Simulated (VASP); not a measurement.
InCo3N:

```xyz
5
Lattice="3.8271 0.0000 0.0000 0.0000 3.8271 0.0000 0.0000 0.0000 3.8271" Properties=species:S:1:pos:R:3 pbc="T T T"
In    0.0000    0.0000    0.0000
Co    0.0000    1.9136    1.9136
Co    1.9136    0.0000    1.9136
Co    1.9136    1.9136    0.0000
N     1.9136    1.9136    1.9136
```

The cell comes from a database or a generator and needn't be the stable form of this composition.

Base run:

* Program: VASP 6.6.1
* Functional: BLYP
* Potentials or basis: VASP PAW PBE potentials, release 64 (In_d, Co, N)
* Cutoff: 520 eV
* k mesh: 5 × 5 × 5
* Occupations: fermi-dirac, width 0.05 eV
* Spin: collinear spin, ferromagnetic start
* Starting moments: [0.0, 2.0, 2.0, 2.0, 0.0] μB

Its results: pressure 13.2 GPa; net moment 2.57 μB per cell; site moments In -0.04; Co +0.85; N +0.10 μB.

Problem. The run is repeated on the same cell with these changes: functional from BLYP to TPSS. What comes out?

Solution. Pressure 0.2 GPa; net moment 3.06 μB per cell; site moments In -0.04; Co +1.01; N +0.13 μB.

Caveats: the PAW data sets were made with another functional, which shifts forces and pressure a little.

Wall times with 5 atoms in the input: BLYP band structure, 2.2 min; TPSS band structure, 8.3 min. They ran on one MPI rank of Intel Xeon Platinum 8259CL (Skylake/Cascade Lake). Launch command: `mpirun -np 1 vasp_std > vasp.out`. This isn't a like-for-like benchmark. The hosts were shared with other jobs.
